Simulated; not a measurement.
AlN with Zr replacing Al: field gradients at two levels of theory

Cell: a supercell of AlN (wurtzite type, P6_3mc) built from a COD entry, with the ions relaxed around the defect (PBE).

```xyz
48
Lattice="9.3390 0.0000 0.0000 -3.1130 5.3919 0.0000 0.0000 0.0000 9.9620" Properties=species:S:1:pos:R:3 pbc="T T T"
Zr   -0.0880    1.8367   -0.1907
Al    0.0026    1.7977    5.0051
Al   -1.5312    4.4965    0.0451
Al   -1.5630    4.4952    4.9670
Al    3.1379    1.7722    0.0219
Al    3.1215    1.8017    4.9796
Al    1.6040    4.5583    0.0033
Al    1.5761    4.5055    4.9753
Al    6.2183    1.8069    0.0290
Al    6.2174    1.8051    4.9668
Al    4.6442    4.4210    0.0035
Al    4.6706    4.4743    4.9711
Al    1.5578    0.9103    2.5224
Al    1.5997    0.8752    7.4505
Al   -0.0005    3.5953    2.5261
Al    0.0112    3.6593    7.4039
Al    4.6648    0.8989    2.4999
Al    4.6795    0.9150    7.4759
Al    3.1104    3.5948    2.4885
Al    3.1138    3.5832    7.4745
Al    7.7817    0.9053    2.5227
Al    7.7226    0.8564    7.3977
Al    6.2301    3.5981    2.4909
Al    6.2359    3.5926    7.4668
N     0.0020    1.7995    2.0090
N    -0.0046    1.7968    6.9688
N    -1.5493    4.5072    1.9387
N    -1.5703    4.4918    6.8484
N     3.1131    1.7968    1.9174
N     3.1253    1.7995    6.8699
N     1.5543    4.4968    1.9054
N     1.5901    4.5165    6.8634
N     6.2214    1.7951    1.9254
N     6.2128    1.8126    6.8526
N     4.6696    4.4968    1.9022
N     4.6711    4.4563    6.8583
N     1.5609    0.9057    4.4288
N     1.6944    0.8225    9.3364
N     0.0104    3.6000    4.4334
N     0.0523    3.8025    9.2780
N     4.6688    0.9015    4.3875
N     4.6951    0.9443    9.3730
N     3.1146    3.5929    4.3805
N     3.0924    3.5509    9.3781
N     7.7823    0.8921    4.4312
N     7.5886    0.7454    9.2740
N     6.2280    3.5954    4.3788
N     6.2529    3.5996    9.3760
```

Atoms are numbered from 1 in the order listed; like atoms form one site, named after its first atom.

First run. All values are calculated (DFT, PBE, plane waves and PAW, scalar-relativistic, collinear spin, 420 eV cutoff, Γ-centred 3×4×2 k-points, Fermi–Dirac smearing 0.01 eV), not measured. Start moments as typed (μB): 1 on each Zr, none on the rest.

| site | atom | V_zz (10²¹ V/m²) | η | m (μB) |
| --- | --- | --- | --- | --- |
| Zr | 1 | 6.19 | 0.52 | 0.21 |
| Al3 | 3 | -1.08 | 0.17 | 0.01 |
| Al13 | 13 | -0.88 | 0.85 | 0.00 |
| Al16 | 16 | -1.13 | 0.85 | 0.00 |
| Al24 | 24 | 0.58 | 0.33 | 0.00 |
| N25 | 25 | 0.95 | 0.45 | 0.01 |
| N27 | 27 | -0.17 | 0.19 | 0.00 |
| N33 | 33 | 0.16 | 0.74 | 0.00 |
| N38 | 38 | -1.79 | 0.11 | 0.01 |
| N39 | 39 | 0.44 | 0.94 | 0.00 |
| N40 | 40 | -2.69 | 0.14 | 0.00 |
| N42 | 42 | -1.00 | 0.49 | 0.00 |
| N46 | 46 | -2.53 | 0.15 | 0.00 |
| N48 | 48 | 0.51 | 0.16 | 0.00 |

Second run. The same atoms and settings, except that the functional is r2SCAN and the cutoff is 500 eV.

(1) Given the first result, estimate the second.

## Answers

(1) 

```
site  atom   V_zz     η  change of V_zz  m (μB)
  Zr     1   6.60  0.84           +0.41    0.23
 Al3     3  -1.07  0.20           +0.01    0.00
Al13    13  -0.93  0.84           -0.05    0.00
Al16    16  -1.11  0.82           +0.02    0.00
Al24    24   0.55  0.36           -0.03    0.00
 N25    25   1.03  0.30           +0.08    0.02
 N27    27  -0.15  0.65           +0.02    0.01
 N33    33   0.20  0.46           +0.04    0.01
 N38    38  -1.96  0.11           -0.17    0.02
 N39    39  -0.45  0.99               –    0.00
 N40    40  -2.72  0.08           -0.03    0.00
 N42    42  -1.06  0.50           -0.06    0.00
 N46    46  -2.56  0.10           -0.03    0.00
 N48    48   0.48  0.15           -0.03    0.01
```

The largest change of V_zz along a kept axis is on Zr, from 6.19 to 6.60. In per cent, |V_zz| changes by +7 on Zr, -5 to +5 on Al, -6 to +9 on N (all sites that start above 0.5). Where |V_zz| stays above 0.1 and the axes keep their order, η moves most on N27, from 0.19 to 0.65. On N39 the largest principal value lies along another axis in the second run, so the two V_zz can't be compared directly. The table leaves out 34 of the 48 sites, with |V_zz| up to 1.69; their tensors move by 0.05 at most along any direction. The statements above cover all sites.

The defect repeats with the cell of 48 atoms, so it feels its images: sites between two images don't show the values beside a lone defect, and zeros or small values of η there can come from the images' arrangement. Al and N carry a gradient in the pure host already, so the values there aren't the defect's effect alone. Without spin–orbit coupling (the program notes it for Zr) the gradients can shift by some per cent, and by up to a factor of two, as the program warns. The run lost most of its start moments on Zr; a state with other moments may lie lower.
For the first run: The centre was started off its lattice site, so that it could distort. With a gap of 0.2 eV on this mesh, small gradients can still move by 0.1 × 10²¹ V/m² or more as the k-mesh gets denser. The cell keeps the host's lattice, where the PBE pressure is 8 GPa.
For the second run: The program didn't check the stability of this electronic state in full, so a lower one may lie near. With these PAW files V_zz is typically within 2 to 3 % of all-electron values, but misses above 10 % occur on Al. With a gap of 0.5 eV on this mesh, small gradients can still move by 0.1 × 10²¹ V/m² or more as the k-mesh gets denser.

Time and hardware: of two timed runs behind this (inputs of 48 atoms), the shorter took 4.1 min of wall time and the longer 9.4 min, on 4 threads of Intel Xeon Platinum 8488C (Sapphire Rapids). Launch command: `dft run input.yaml --threads 4 --pin off --max-ram 10240MiB --backend cpu --events-out ev --progress --plain --runs-dir out`. The machines were shared with other jobs. The program was a development build.
